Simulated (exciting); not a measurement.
HoSb, 2 atoms in the cell. The structure is cubic, space group Fm-3m (No. 225). Conventional cell: a = 6.130 Å, b = 6.130 Å, c = 6.130 Å, α = 90.00°, β = 90.00°, γ = 90.00°. Around Ho (site symmetry m-3m) lie 6 Sb at 3.06 Å. Sb (site symmetry m-3m) is surrounded by 6 Ho at 3.06 Å. 

* Program: exciting sodium
* Task: single point
* Functional: PBEsol
* Potentials or basis: all-electron LAPW+lo, shipped species files, valence relativity iora*
* rgkmax: 9.5
* k mesh: 8 × 8 × 8
* Occupations: fermi-dirac, width 0.05 eV
* Spin: collinear spin, ferromagnetic start
* reducebf: 0.5
* gmaxvr (cutoff of density and potential): 14 1/bohr
* lmaxapw (and lmaxmat): 10
* lmaxvr: 8
* nempty: 26
* Valence relativity: iora*
* epsengy: 1e-05 Ha
* epspot: 1e-05 Ha
* maxscl: 90
* Muffin-tin radii: Ho 2.3, Sb 2.3 bohr

Potentials or basis: all-electron LAPW+lo, shipped species files, valence relativity iora*.

Command:

```bash
$ OMP_NUM_THREADS=1 exciting_smp
```

Hardware: 1 thread of Arm Neoverse V2, with other jobs on the host.

Task: How long does it take, and how much memory?

Result: It took 8.9 min on 1 thread of Arm Neoverse V2, with other jobs on the host, peak memory 0.19 GiB. Counts: scf iterations 33, plane waves 477.
